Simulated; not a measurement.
The elements of this relaxed crystal are hidden behind letters.

```
lattice vectors (Å)
  -2.9323    4.1156    2.9349
   2.9323   -4.1156    2.9349
   2.9323    4.1156   -2.9349
fractional positions
X 0.2387 0.4887 0.7500
X 0.7613 0.5113 0.2500
Z 0.5000 0.0000 0.5000
Z 0.0000 0.0000 0.0000
Q 0.6674 0.9174 0.7500
Q 0.3326 0.0826 0.2500
Q 0.2047 0.5000 0.2047
Q 0.7953 0.0000 0.2953
Q 0.2047 0.0000 0.7047
Q 0.7953 0.5000 0.7953
```

The calculation used DFT PBE, scalar-relativistic, plane waves, PAW. Plane waves to 420 eV, a 6×6×6 mesh through Γ for the 10-atom cell and 0.02 eV Gaussian smearing; no spin polarisation.

```
Space group                               : Imma (No. 74)
Conventional cell                         : a = 5.865 Å, b = 8.231 Å, c = 5.870 Å
Volume per atom                           : 14.17 Å³
Density                                   : 5.32 g/cm³
Formation energy                          : −3.284 eV/atom
Gap on the 6×6×6 mesh of the 10-atom cell : 3.58 eV
```

Energies are uncorrected and count from the elements' standard states at the same level.

Question: X is an s-block element of period 5, Z is a d-block element of period 5 and Q is a p-block element of period 2. Which elements are they?

Answer: X = Sr, Z = Zr, Q = O, so the formula is SrZrO3. Density times volume gives a mean mass of 5.32 × 14.17/1.6605 = 45.4 u per atom, and this set has 45.4 u. Around Sr lie 5 O at 2.52–2.64 Å, 2 O at 2.98 Å, 5 O at 3.23–3.35 Å and 8 Zr at 3.53–3.64 Å; around Zr lie 6 O at 2.11 Å and 8 Sr at 3.53–3.64 Å; around O on a site of symmetry mm2 lie 2 Zr at 2.11 Å and 1 Sr at 2.52 Å; 1 more site not described. Other sets within the hints have nearly the same mass, so mass alone doesn't settle it; this one was computed.

Kohn–Sham gaps at this level usually fall short of measured ones. A later test with randomly moved atoms came back to the same energy, though modes that don't fit the test's cell weren't probed.

Wall time of the runs with 10 atoms in the input, where recorded: PBE single point, 4.5 s; PBE cell relaxation, 83 s. They ran on one thread of Intel Xeon 6975P-C (Granite Rapids). Launch command: `dft run input.yaml --threads 1 --pin off --max-ram 2560MiB --backend cpu --events-out ev --progress --plain --runs-dir out`. This isn't a like-for-like benchmark. The hosts were shared, so the times are rough. The program was a development build.
